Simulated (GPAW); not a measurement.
The system is Rh.

```
Rh
1.0
     0.00000    1.89785    1.89785
     1.89785    0.00000    1.89785
     1.89785    1.89785    0.00000
Rh
1
Direct
  0.00000 0.00000 0.00000
```

| Item | Value |
| --- | --- |
| Program | GPAW 26.7.0 |
| Task | relaxation of cell and atoms |
| Functional | PBEsol |
| Dispersion | D3 |
| Potentials or basis | PAW data sets generated in the run's folder for this functional |
| Cutoff | 600 eV |
| Basis | pw |
| k mesh | 12 × 12 × 12 |
| Occupations | fermi-dirac, width 0.05 eV |
| Spin | no spin polarisation |

At the start: pressure -8.1 GPa; volume 13.67 Å³/atom.

Q: Where does the relaxation end?

A: Over 3 steps the energy falls by 10.0 meV/atom and the volume is 13.29 Å³/atom (-2.8 %); space group Fm-3m (No. 225, to 0.05 Å).

Step by step:
```tsv
step	energy change (eV)	largest force (eV/Å)	pressure (GPa)	volume (Å³)
1	0.0000	0.0000	-8.10	13.67
2	-0.0100	0.0000	0.47	13.27
3	-0.0100	0.0000	-0.02	13.29
```

Final structure:
```xyz
1
Lattice="0.0000 1.8802 1.8802 1.8802 0.0000 1.8802 1.8802 1.8802 0.0000" Properties=species:S:1:pos:R:3 pbc="T T T"
Rh    0.0000    0.0000    0.0000
```

Caveat: the real-space grid changes only in steps as the cell moves; pairwise dispersion overbinds metals, which lowers pressure and volume.

Cost: the PBEsol+D3 cell relaxation behind this took 29 s of wall time on one thread of Arm Neoverse V1. The host was shared, so the time is rough.
